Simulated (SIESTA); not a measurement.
Crystal: SiOs.

```
CELL_PARAMETERS angstrom
2.93779 0.00000 0.00000
0.00000 2.93779 0.00000
0.00000 0.00000 2.93779
ATOMIC_POSITIONS crystal
Os 0.00000 0.00000 0.00000
Si 0.50000 0.50000 0.50000
```

The cell comes from a database or a generator and needn't be the stable form of this composition.

| Quantity | Value |
| --- | --- |
| Program | SIESTA 5.4.2 |
| Task | single point |
| Functional | PBE |
| Potentials or basis | PseudoDojo 0.4 standard (PBE files) |
| Basis | DZP (energy shift 0.002 Ry) |
| Grid cutoff | 800 Ry |
| Energy shift | 0.002 Ry |
| k mesh | 9 × 9 × 9 |
| Occupations | fermi-dirac, width 0.05 eV |
| Spin | no spin polarisation |

On this cell: pressure 8.8 GPa; largest force zero by symmetry; band gap on the k mesh none (metal or under the smearing width).

The same run follows on a disturbed copy (atoms moved at random, drawn with an rms of 0.05 Å):

```
Os Si
1.0
     2.93779    0.00000    0.00000
     0.00000    2.93779    0.00000
     0.00000    0.00000    2.93779
Os Si
1 1
Direct
  0.00350 0.98813 0.02408
  0.50439 0.48734 0.49858
```

Question: What changes?

Answer: The energy (extrapolated to zero smearing) moves by +9.0 meV/atom; pressure 9.5 GPa; largest force 0.508 eV/Å; band gap on the k mesh none (metal or under the smearing width).

Forces on the atoms (eV/Å):
```
Os   0.017 -0.018 -0.508
Si  -0.019  0.017  0.506
```

Stress tensor (GPa, compression positive):
```
 9.61  0.00 -0.07
 0.00  9.60  0.06
-0.07  0.06  9.16
```

Caveats: semicore shells carry a single zeta, which can move pressures by several GPa and volumes by a few percent; the basis of atomic orbitals isn't converged, which shifts pressures, moduli and gaps.

Of two timed runs behind this (PBE single point; inputs of 2 atoms), the shorter took 94 s of wall time and the longer 96 s, on one thread of Arm Neoverse V1. Launch command of the longer: `siesta SiOs.fdf > SiOs.out 2>&1`. The hosts were shared with other jobs, which can slow a run.
